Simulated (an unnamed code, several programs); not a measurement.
A 7-atom cell of ZnIn2Te4 started from a crystallographic database, relaxed with r2SCAN in the unnamed code (plane waves, PAW): the symmetry is I-4 (No. 82, tetragonal); conventional cell a = 6.202 Å, c = 12.488 Å, 34.31 Å³ an atom. Around Zn lie 4 Te at 2.67 Å; around In lie 4 Te at 2.82 Å; around Te lie 1 Zn at 2.67 Å and 2 In at 2.82 Å. The cell was then scaled with its shape and fractional coordinates held, which makes it stiffer than a relaxed compression. The values are computed, spin-unpolarised, and not measurements.

```csv
V (Å³/atom),E (meV/atom)
32.250,18.86
34.309,0.00
35.338,3.87
36.367,14.77
```

Q: Pass a cubic E = c₀ + c₁u + c₂u² + c₃u³, with u = V − 34.566 Å³, through these points.

A: c₀ = 0.23, c₁ = +1.898, c₂ = 3.806, c₃ = -0.2100 (meV and Å³).

Q: Where is the minimum, and what bulk modulus follows?

A: dE/du = 0 at u = -0.244, so V₀ = 34.32 Å³. B = V₀ d²E/dV² = 34.32 × (2c₂ + 6c₃u) = 34.32 × 7.920 = 272 meV/Å³, and 1 meV/Å³ is 0.16022 GPa: 44 GPa. A third-order Birch-Murnaghan fit to all five points gives 34.32 Å³ and 43 GPa.

Q: Predict the energy and the pressure at the withheld volume, 33.279 Å³.

A: With u = -1.287: E ≈ 4.54 meV and P = −dE/dV ≈ +1.43 GPa. The run gives 4.48 meV and, from its stress, +1.42 GPa.

Time and hardware: 5 of the runs behind this (r2SCAN single point; inputs of 7 atoms) needed 43 to 47 s of wall time each (median 47 s), on 2 threads of Arm Neoverse V2. Launch command: `dft run input.yaml --threads 2 --pin off --max-ram 3686MiB --backend cpu --events-out ev --progress --plain --runs-dir out`. The hosts were shared with other jobs. The unnamed code was a development build.
